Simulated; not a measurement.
InAs under changes of volume

One of the cells (28.529 Å³/atom); the others are scaled copies at fixed shape and fractional positions:

```
In As
1.0
     4.31140    0.00000    0.00000
    -2.15570    3.73378    0.00000
     0.00000    0.00000    7.08879
In As
2 2
Direct
  0.33333 0.66667 0.00059
  0.66667 0.33333 0.50059
  0.33333 0.66667 0.37491
  0.66667 0.33333 0.87491
```

Measurements of this composition are mostly on another form, of space group No. 216.

| Quantity | Value |
| --- | --- |
| Program | unnamed code |
| Functional | PBE |
| Potentials or basis | all-electron LAPW, scalar-relativistic |
| Cutoff | 275 eV (chosen from the basis error) |
| Basis error allowed | 0.001 eV/atom |
| k mesh | 7 × 7 × 4 |
| Occupations | fermi-dirac, width 0.05 eV |
| Spin | no spin polarisation |

```tsv
volume (Å³/atom)	energy over the lowest point (meV/atom)	pressure (GPa)	largest force (eV/Å)
26.817	48.02	6.0	0.023
27.387	29.23	4.5	0.019
27.958	15.52	3.2	0.014
28.529	6.39	2.0	0.009
29.099	1.36	0.9	0.004
29.670	0.00	-0.1	0.000
30.240	?	?	?
```

Question: What does the run at 30.240 Å³/atom give?

Answer: Energy over the lowest point 1.92 meV/atom; pressure -1.0 GPa; largest force 0.004 eV/Å.

Worked out: A Birch-Murnaghan fit of order 3 (a polynomial in V^(-2/3)) to the other rows has its minimum at 29.61 Å³/atom with B0 = V·E''(V) = 48 GPa and B' = 4.7 at fixed shape and positions, which overstates the stiffness. It gives 1.93 meV/atom at 30.240 Å³/atom, against the run's 1.92, and -dE/dV = -1.0 GPa, against -1.0.

Energies are extrapolated to zero smearing.

Cost: 7 timed runs behind this (PBE single point; inputs of 4 atoms) took 51 to 64 s of wall time each (median 54 s), on 2 threads of Intel Xeon at 2.5 GHz (Skylake/Cascade Lake). Launch command: `dft run input.yaml --threads 2 --pin off --max-ram 6144MiB --backend cpu --events-out ev --progress --plain --runs-dir out`. The hosts were shared, so the times are rough. The program was a development build.
